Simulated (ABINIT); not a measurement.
InTe:

```
Te In
1.0
     3.88236    0.00000    0.00000
     0.00000    3.88236    0.00000
     0.00000    0.00000    3.88236
Te In
1 1
Direct
  0.50000 0.50000 0.50000
  0.00000 0.00000 0.00000
```

The cell comes from a database or a generator and needn't be the stable form of this composition.

Base run:

* Program: ABINIT 10.8.3 (patched build)
* Functional: PBE
* Potentials or basis: JTH PAW PBE v2.0
* Cutoff: 707 eV
* k mesh: 7 × 7 × 7
* Occupations: fermi-dirac, width 0.05 eV
* Spin: no spin polarisation

Its results: band gap on the k mesh none (metal or under the smearing width); pressure -0.2 GPa.

Problem. The run is repeated on the same cell with these changes: functional from PBE to BLYP. What comes out?

Solution. Band gap on the k mesh none (metal or under the smearing width); pressure 4.2 GPa.

BLYP binds less tightly than PBE, so the same cell stands under more pressure.

Caveats: the PAW data sets were made with another functional, which shifts forces and pressure a little (some runs).

Wall time of the runs with 2 atoms in the input: PBE single point, 30 s; BLYP single point, 35 s. They ran on one thread of Arm Neoverse N1. Launch command: `abinit run.abi > log 2>&1`. The times give a sense of scale, and aren't a controlled comparison. The hosts were shared with other jobs, which can slow a run.
